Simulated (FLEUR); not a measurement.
# SiTe2 (P-3m1) in FLEUR: further runs

The runs below take SiTe2 through band structure, equation of state, with LDA.

All numbers are computed with FLEUR MaX-R8.1 (later development tree); they aren't measurements. Logs are shortened: lines on timing, memory, paths and dates and some standing lists are left out, and cuts for length are marked.

**1. Starting point**

Symmetry: P-3m1, No. 164, trigonal system. Conventional cell: a = 3.800 Å, b = 3.800 Å, c = 7.079 Å, α = 90.00°, β = 90.00°, γ = 120.00°. Around Te (site symmetry 3m) lie 3 Si at 2.72 Å. Around Si (site symmetry -3m) lie 6 Te at 2.72 Å.

The cell comes from a database or a generator and needn't be the stable form of this composition.

**2. Band structure, LDA**

inp.xml

```xml
<?xml version="1.0" encoding="UTF-8" standalone="no"?>
<fleurInput fleurInputVersion="0.39">
   <comment>
      SiTe2                                                                                               
   </comment>
   <calculationSetup>
      <cutoffs Kmax="4.54" Gmax="14.1" GmaxXC="14.1" numbands="0"/>
      <scfLoop itmax="60" minDistance="0.00001" maxIterBroyd="15" imix="Anderson" alpha="0.05" precondParam="0.0" spinf="2.0" sdNocoIR="T"/>
      <coreElectrons ctail="T" frcor="F" kcrel="0" coretail_lmax="0"/>
      <xcFunctional name="vwn" relativisticCorrections="F"/>
      <magnetism jspins="1"/>
      <soc l_soc="F" theta="0.0" phi="0.0" spav="F"/>
      <expertModes spex="0" secvar="F"/>
      <geometryOptimization l_f="F" forcealpha="1.0" forcemix="BFGS" epsdisp="0.00001" epsforce="0.00001"/>
      <ldaU l_linMix="F" mixParam="0.05" spinf="1.0"/>
   </calculationSetup>
   <cell>
      <bzIntegration valenceElectrons="56.0" mode="hist" fermiSmearingEnergy="0.00183747">
         <kPointListSelection listName="default-1"/>
         <!-- k-points included here -->
         <xi:include xmlns:xi="http://www.w3.org/2001/XInclude" href="kpts.xml"> </xi:include>
      </bzIntegration>
      <!-- symmetry operations included here -->
      <xi:include xmlns:xi="http://www.w3.org/2001/XInclude" href="sym.xml"> </xi:include>
      <bulkLattice scale="1.0">
         <bravaisMatrix>
[... 33 lines left out ...]
         <energyParameters s="3" p="3" d="3" f="4"/>
         <lo type="SCLO" l="0" n="2" eDeriv="0"/>
         <lo type="SCLO" l="1" n="2" eDeriv="0"/>
         <lo type="SCLO" l="2" n="3" eDeriv="2"/>
         <lo type="SCLO" l="3" n="4" eDeriv="2"/>
      </species>
   </atomSpecies>
   <atomGroups>
      <atomGroup species="Tellurium (Te)">
         <relPos label="                   1">-1.000/3.000 1.000/3.000 .2265916000</relPos>
         <relPos label="                   2">1.000/3.000 -1.000/3.000 -.2265916000</relPos>
         <force calculate="T" relaxXYZ="TTT"/>
      </atomGroup>
      <atomGroup species="Silicon (Si)">
         <relPos label="                   3">.0000000000 .0000000000 .0000000000</relPos>
         <force calculate="T" relaxXYZ="TTT"/>
      </atomGroup>
   </atomGroups>
   <output dos="F" band="F" slice="F">
      <checks vchk="F" cdinf="F"/>
      <bandDOS minEnergy="-.5*Htr" maxEnergy="0.5*Htr" sigma="0.015" storeEVData="T"/>
      <vacuumDOS vacdos="F" integ="F" star="F" nstars="0" locx1="0.0" locy1="0.0" locx2="0.0" locy2="0.0" nstm="0" tworkf="0.0"/>
      <unfoldingBand unfoldBand="F" supercellX="1" supercellY="1" supercellZ="1"/>
      <plotting iplot="0" polar="F">
         <plot TwoD="T" vec1="  1.0  0.0  0.0" vec2="  0.0  1.0  0.0" vec3="  0.0  0.0  1.0" zero="  0.0  0.0  0.0" file="plot"/>
      </plotting>
      <chargeDensitySlicing numkpt="0" minEigenval="0.0" maxEigenval="0.0" nnne="0" pallst="F"/>
      <specialOutput eonly="F"/>
      <moessbauerParams electricFieldGradient="T" isomerShift="T" coreHyperfine="T" valenceHyperfine="T"/>
      <magneticCircularDichroism mcd="F" energyLo="-10.0" energyUp="0.0"/>
   </output>
  <!-- We include the file relax.xml here to enable relaxations (see documentation) -->
  <xi:include xmlns:xi="http://www.w3.org/2001/XInclude" href="relax.xml"> <xi:fallback/> </xi:include>
</fleurInput>
```

crystal.txt

```
SiTe2
&input cartesian=F /
3.8004703723  0.0000000000  0.0000000000
-1.9002351861  3.2913038887  0.0000000000
0.0000000000  0.0000000000  7.0790864000
1.8897261246
1.0 1.0 1.0

3
52 0.6666666667  0.3333333333  0.2265916000
52 0.3333333333  0.6666666667  0.7734084000
14 0.0000000000  0.0000000000  0.0000000000

&kpt div1=8 div2=8 div3=4 gamma=T /
```

inp.xml (bands)

```
<?xml version="1.0" encoding="UTF-8" standalone="no"?>
<fleurInput fleurInputVersion="0.39">
   <comment>
      SiTe2                                                                                               
   </comment>
   <calculationSetup>
      <cutoffs Kmax="4.54" Gmax="14.1" GmaxXC="14.1" numbands="0"/>
      <scfLoop itmax="60" minDistance="0.00001" maxIterBroyd="15" imix="Anderson" alpha="0.05" precondParam="0.0" spinf="2.0" sdNocoIR="T"/>
      <coreElectrons ctail="T" frcor="F" kcrel="0" coretail_lmax="0"/>
      <xcFunctional name="vwn" relativisticCorrections="F"/>
      <magnetism jspins="1"/>
      <soc l_soc="F" theta="0.0" phi="0.0" spav="F"/>
      <expertModes spex="0" secvar="F"/>
      <geometryOptimization l_f="F" forcealpha="1.0" forcemix="BFGS" epsdisp="0.00001" epsforce="0.00001"/>
      <ldaU l_linMix="F" mixParam="0.05" spinf="1.0"/>
   </calculationSetup>
   <cell>
      <bzIntegration valenceElectrons="56.0" mode="hist" fermiSmearingEnergy="0.00183747">
         <kPointListSelection listName="path-1"/>
         <!-- k-points included here -->
         <xi:include xmlns:xi="http://www.w3.org/2001/XInclude" href="kpts.xml"> </xi:include>
      </bzIntegration>
      <!-- symmetry operations included here -->
      <xi:include xmlns:xi="http://www.w3.org/2001/XInclude" href="sym.xml"> </xi:include>
      <bulkLattice scale="1.0">
         <bravaisMatrix>
[... 32 lines left out ...]
         </electronConfig>
         <energyParameters s="3" p="3" d="3" f="4"/>
         <lo type="SCLO" l="0" n="2" eDeriv="0"/>
         <lo type="SCLO" l="1" n="2" eDeriv="0"/>
         <lo type="SCLO" l="2" n="3" eDeriv="2"/>
         <lo type="SCLO" l="3" n="4" eDeriv="2"/>
      </species>
   </atomSpecies>
   <atomGroups>
      <atomGroup species="Tellurium (Te)">
         <relPos label="                   1">-1.000/3.000 1.000/3.000 .2265916000</relPos>
         <relPos label="                   2">1.000/3.000 -1.000/3.000 -.2265916000</relPos>
         <force calculate="T" relaxXYZ="TTT"/>
      </atomGroup>
      <atomGroup species="Silicon (Si)">
         <relPos label="                   3">.0000000000 .0000000000 .0000000000</relPos>
         <force calculate="T" relaxXYZ="TTT"/>
      </atomGroup>
   </atomGroups>
   <output dos="F" band="T" slice="F">
      <checks vchk="F" cdinf="F"/>
      <bandDOS minEnergy="-.5*Htr" maxEnergy="0.5*Htr" sigma="0.015" storeEVData="T"/>
      <vacuumDOS vacdos="F" integ="F" star="F" nstars="0" locx1="0.0" locy1="0.0" locx2="0.0" locy2="0.0" nstm="0" tworkf="0.0"/>
      <unfoldingBand unfoldBand="F" supercellX="1" supercellY="1" supercellZ="1"/>
      <plotting iplot="0" polar="F">
         <plot TwoD="T" vec1="  1.0  0.0  0.0" vec2="  0.0  1.0  0.0" vec3="  0.0  0.0  1.0" zero="  0.0  0.0  0.0" file="plot"/>
      </plotting>
      <chargeDensitySlicing numkpt="0" minEigenval="0.0" maxEigenval="0.0" nnne="0" pallst="F"/>
      <specialOutput eonly="F"/>
      <moessbauerParams electricFieldGradient="T" isomerShift="T" coreHyperfine="T" valenceHyperfine="T"/>
      <magneticCircularDichroism mcd="F" energyLo="-10.0" energyUp="0.0"/>
   </output>
  <!-- We include the file relax.xml here to enable relaxations (see documentation) -->
  <xi:include xmlns:xi="http://www.w3.org/2001/XInclude" href="relax.xml"> <xi:fallback/> </xi:include>
</fleurInput>
```

Potentials or basis: all-electron, FLAPW.

Command:

```
$ inpgen -f crystal.txt -profile fastHighL
$ # inp.xml edited to the form shown
$ fleur_MPI
$ fleur_MPI   # second run, on inp.xml (bands)
```

Standard output:

```text
Welcome to FLEUR        (www.flapw.de)
      MaX-Release 8.1          (www.max-centre.eu)

 ========== k-point set info ==========
 Selected k-point list: default-1
 k-point list type: mesh
 8 x 8 x 4
 Number of k points: 35

 ------------Calculation Setup---------------------------
 Number of MPI-tasks      :            1
 Number of PE/node        :            1
 Number of OMP-threads    :            1
 Most efficient MPI parallelization for:
           1           5           7          35
 Additional eigenvalue parallelization possible
 Number of basis functions:         1081
 Approximate size of matrices (H+S) per k-point:         0.017 GB
 --------------------------------------------------------
 Iteration:     1   Distance:       6.12823548 me/bohr^3
 Iteration:     2   Distance:       5.55513032 me/bohr^3
 Iteration:     3   Distance:       3.36227810 me/bohr^3
 Iteration:     4   Distance:       1.15989036 me/bohr^3
 Iteration:     5   Distance:       0.81393316 me/bohr^3
 Iteration:     6   Distance:       0.21997750 me/bohr^3
 Iteration:     7   Distance:       0.18485832 me/bohr^3
 Iteration:     8   Distance:       0.03599091 me/bohr^3
 Iteration:     9   Distance:       0.00741575 me/bohr^3
 Iteration:    10   Distance:       0.00593709 me/bohr^3
 Iteration:    11   Distance:       0.00089885 me/bohr^3
 Iteration:    12   Distance:       0.00028802 me/bohr^3
 Iteration:    13   Distance:       0.00008293 me/bohr^3
 Iteration:    14   Distance:       0.00001145 me/bohr^3
 Iteration:    15   Distance:       0.00001085 me/bohr^3
 Iteration:    16   Distance:       0.00001009 me/bohr^3
 Iteration:    17   Distance:       0.00000598 me/bohr^3

 ********************************************************************
 Run finished successfully
 Stop message:
   all done
 ********************************************************************
```

Run time: 11 min. Hardware: 1 thread of Intel Xeon at 2.50GHz (Skylake/Cascade Lake), shared host; peak memory 0.12 GiB.

What came out:

| Item | Value |
| --- | --- |
| Free energy | -377463.7615 eV |
| Band gap along the path | none (metal or under the smearing width) |
| Valence electrons inside the program's atomic spheres | Te 19.94; Si 10.00 (radii Te 2.59, Si 2.16 bohr) |

Levels at the corners of the path, in eV from the Fermi level:
| point | band 25 | band 26 | band 27 | band 28 | band 29 | band 30 | band 31 | band 32 |
| --- | --- | --- | --- | --- | --- | --- | --- | --- |
| Γ | -0.62 | -0.62 | -0.08 | -0.08 | 0.82 | 3.05 | 3.30 | 3.30 |
| M | -3.19 | -2.81 | -1.74 | -0.45 | -0.18 | 2.83 | 3.97 | 4.24 |
| K | -4.34 | -4.18 | -1.72 | -1.72 | 0.31 | 4.86 | 4.86 | 5.36 |
| Γ | -0.62 | -0.62 | -0.08 | -0.08 | 0.82 | 3.05 | 3.30 | 3.30 |
| A | -0.64 | -0.64 | -0.03 | -0.03 | 1.64 | 2.87 | 3.17 | 3.17 |
| L | -2.76 | -2.63 | -1.20 | -0.71 | -0.61 | 2.69 | 3.61 | 3.92 |
| H | -4.58 | -4.32 | -1.03 | -1.03 | 1.01 | 3.42 | 3.42 | 3.94 |
| A | -0.64 | -0.64 | -0.03 | -0.03 | 1.64 | 2.87 | 3.17 | 3.17 |
| L | -2.76 | -2.63 | -1.20 | -0.71 | -0.61 | 2.69 | 3.61 | 3.92 |
| M | -3.19 | -2.81 | -1.74 | -0.45 | -0.18 | 2.83 | 3.97 | 4.24 |
| K | -4.34 | -4.18 | -1.72 | -1.72 | 0.31 | 4.86 | 4.86 | 5.36 |
| H | -4.58 | -4.32 | -1.03 | -1.03 | 1.01 | 3.42 | 3.42 | 3.94 |

Core levels (eV from the Fermi level):
| atom | levels |
| --- | --- |
| 1 Te | 1s1/2 -31566.6, 2s1/2 -4836.0, 2p1/2 -4533.0, 2p3/2 -4258.9, 3s1/2 -957.8, 3p1/2 -833.0, 3p3/2 -782.0, 4s1/2 -158.7, 3d3/2 -561.0, 3d5/2 -550.3 |
| 2 Te | 1s1/2 -31566.6, 2s1/2 -4836.0, 2p1/2 -4533.0, 2p3/2 -4258.9, 3s1/2 -957.8, 3p1/2 -833.0, 3p3/2 -782.0, 4s1/2 -158.7, 3d3/2 -561.0, 3d5/2 -550.3 |
| 3 Si | 1s1/2 -1773.7 |

Caveat: spin-orbit coupling is left out, which moves the levels of the heavy elements.

**3. Equation of state, LDA, 27.75 Å³/atom (volume scaled by 0.94)**

Changes to inp.xml since step 2:

```diff
@@ -6,3 +6,3 @@
    <calculationSetup>
-      <cutoffs Kmax="4.54" Gmax="14.1" GmaxXC="14.1" numbands="0"/>
+      <cutoffs Kmax="4.67" Gmax="14.5" GmaxXC="14.5" numbands="0"/>
       <scfLoop itmax="60" minDistance="0.00001" maxIterBroyd="15" imix="Anderson" alpha="0.05" precondParam="0.0" spinf="2.0" sdNocoIR="T"/>
@@ -24,3 +24,3 @@
       <xi:include xmlns:xi="http://www.w3.org/2001/XInclude" href="sym.xml"> </xi:include>
-      <bulkLattice scale="1.0">
+      <bulkLattice scale="0.9795861087">
          <bravaisMatrix>
@@ -34,3 +34,3 @@
       <species name="Tellurium (Te)" element="Te" atomicNumber="52">
-         <mtSphere radius="2.59" gridPoints="857" logIncrement="0.015"/>
+         <mtSphere radius="2.52" gridPoints="857" logIncrement="0.015"/>
          <atomicCutoffs lmax="10" lnonsphr="10"/>
@@ -51,3 +51,3 @@
       <species name="Silicon (Si)" element="Si" atomicNumber="14">
-         <mtSphere radius="2.16" gridPoints="715" logIncrement="0.016"/>
+         <mtSphere radius="2.1" gridPoints="715" logIncrement="0.016"/>
          <atomicCutoffs lmax="9" lnonsphr="9"/>
```

Potentials or basis: all-electron, FLAPW.

Command:

```
$ inpgen -f crystal.txt -profile fastHighL
$ # inp.xml edited to the form shown
$ fleur_MPI
```

Standard output:

```text
Welcome to FLEUR        (www.flapw.de)
      MaX-Release 8.1          (www.max-centre.eu)

 ========== k-point set info ==========
 Selected k-point list: default-1
 k-point list type: mesh
 8 x 8 x 4
 Number of k points: 35

 ------------Calculation Setup---------------------------
 Number of MPI-tasks      :            1
 Number of PE/node        :            1
 Number of OMP-threads    :            1
 Most efficient MPI parallelization for:
           1           5           7          35
 Additional eigenvalue parallelization possible
 Number of basis functions:         1104
 Approximate size of matrices (H+S) per k-point:         0.018 GB
 --------------------------------------------------------
 Iteration:     1   Distance:       6.51807716 me/bohr^3
 Iteration:     2   Distance:       5.88495084 me/bohr^3
 Iteration:     3   Distance:       3.52048607 me/bohr^3
 Iteration:     4   Distance:       1.29943625 me/bohr^3
 Iteration:     5   Distance:       0.80158871 me/bohr^3
 Iteration:     6   Distance:       0.21546934 me/bohr^3
 Iteration:     7   Distance:       0.18591542 me/bohr^3
 Iteration:     8   Distance:       0.03495585 me/bohr^3
 Iteration:     9   Distance:       0.01154513 me/bohr^3
 Iteration:    10   Distance:       0.00593599 me/bohr^3
 Iteration:    11   Distance:       0.00090830 me/bohr^3
 Iteration:    12   Distance:       0.00058748 me/bohr^3
 Iteration:    13   Distance:       0.00009238 me/bohr^3
 Iteration:    14   Distance:       0.00001463 me/bohr^3
 Iteration:    15   Distance:       0.00001264 me/bohr^3
 Iteration:    16   Distance:       0.00001143 me/bohr^3
 Iteration:    17   Distance:       0.00000767 me/bohr^3

 ********************************************************************
 Run finished successfully
 Stop message:
   all done
 ********************************************************************
```

It took 10 min on 1 thread of Intel Xeon at 2.50GHz (Skylake/Cascade Lake), shared host; peak memory 0.12 GiB.

Results:

```
Free energy                                           : -377463.7927 eV
Band gap on the k mesh                                : none (metal or under the smearing width)
Valence electrons inside the program's atomic spheres : Te 19.78; Si 9.92 (radii Te 2.52, Si 2.1 bohr)
```

**4. Equation of state, LDA, 28.34 Å³/atom (volume scaled by 0.96)**

Changes to inp.xml since step 3:

```diff
@@ -24,3 +24,3 @@
       <xi:include xmlns:xi="http://www.w3.org/2001/XInclude" href="sym.xml"> </xi:include>
-      <bulkLattice scale="0.9795861087">
+      <bulkLattice scale="0.9864848297">
          <bravaisMatrix>
```

Command:

```
$ inpgen -f crystal.txt -profile fastHighL
$ # inp.xml edited to the form shown
$ fleur_MPI
```

It took 9.9 min on 1 thread of Intel Xeon at 2.50GHz (Skylake/Cascade Lake), shared host; peak memory 0.12 GiB.

Results (log left out):

| Item | Value |
| --- | --- |
| Free energy | -377463.7954 eV |
| Band gap on the k mesh | none (metal or under the smearing width) |
| Valence electrons inside the program's atomic spheres | Te 19.76; Si 9.90 (radii Te 2.52, Si 2.1 bohr) |

**5. Equation of state, LDA, 29.52 Å³/atom**

Changes to inp.xml since step 4:

```diff
@@ -24,3 +24,3 @@
       <xi:include xmlns:xi="http://www.w3.org/2001/XInclude" href="sym.xml"> </xi:include>
-      <bulkLattice scale="0.9864848297">
+      <bulkLattice scale="1.0000000000">
          <bravaisMatrix>
```

Command:

```
$ inpgen -f crystal.txt -profile fastHighL
$ # inp.xml edited to the form shown
$ fleur_MPI
```

It took 9.8 min on 1 thread of Intel Xeon at 2.50GHz (Skylake/Cascade Lake), shared host; peak memory 0.13 GiB.

The run converged. Its results:

| Item | Value |
| --- | --- |
| Free energy | -377463.7617 eV |
| Band gap on the k mesh | none (metal or under the smearing width) |
| Valence electrons inside the program's atomic spheres | Te 19.74; Si 9.86 (radii Te 2.52, Si 2.1 bohr) |

**6. Equation of state, LDA, 30.70 Å³/atom (volume scaled by 1.04)**

Changes to inp.xml since step 5:

```diff
@@ -24,3 +24,3 @@
       <xi:include xmlns:xi="http://www.w3.org/2001/XInclude" href="sym.xml"> </xi:include>
-      <bulkLattice scale="1.0000000000">
+      <bulkLattice scale="1.0131594038">
          <bravaisMatrix>
```

Potentials or basis: all-electron, FLAPW.

Command:

```
$ inpgen -f crystal.txt -profile fastHighL
$ # inp.xml edited to the form shown
$ fleur_MPI
```

Wall time 9.4 min (1 thread of Intel Xeon at 2.50GHz (Skylake/Cascade Lake), shared host); peak memory 0.14 GiB.

It converged, with:

| Item | Value |
| --- | --- |
| Free energy | -377463.6850 eV |
| Band gap on the k mesh | none (metal or under the smearing width) |
| Valence electrons inside the program's atomic spheres | Te 19.71; Si 9.82 (radii Te 2.52, Si 2.1 bohr) |

**7. Equation of state, LDA, 31.29 Å³/atom (volume scaled by 1.06)**

Changes to inp.xml since step 6:

```diff
@@ -24,3 +24,3 @@
       <xi:include xmlns:xi="http://www.w3.org/2001/XInclude" href="sym.xml"> </xi:include>
-      <bulkLattice scale="1.0131594038">
+      <bulkLattice scale="1.0196128224">
          <bravaisMatrix>
```

Command:

```
$ inpgen -f crystal.txt -profile fastHighL
$ # inp.xml edited to the form shown
$ fleur_MPI
```

Run time: 11 min. Hardware: 1 thread of Intel Xeon at 2.50GHz (Skylake/Cascade Lake), shared host; peak memory 0.14 GiB.

Results (log left out):

```
Free energy                                           : -377463.6335 eV
Band gap on the k mesh                                : none (metal or under the smearing width)
Valence electrons inside the program's atomic spheres : Te 19.70; Si 9.81 (radii Te 2.52, Si 2.1 bohr)
```

**8. Equation of state, LDA**

This step only gathers the single runs of the series.

Results:

- Equilibrium volume: 28.15 Å³/atom
- Bulk modulus at fixed shape and positions: 61 GPa
- Pressure derivative of the bulk modulus: 4.6 (rough: it moves with the points fitted)

Energy against volume, from the lowest point:
```csv
volume (Å³/atom),energy (meV/atom)
27.745,0.89
28.336,0.00
29.516,11.25
30.697,36.80
31.287,53.97
```

Caveat: the cell was scaled at fixed shape and fractional positions, which overstates the stiffness of a crystal with free parameters, most of all of layers and chains. The run has no spin-orbit coupling, so splittings on Te are missing.
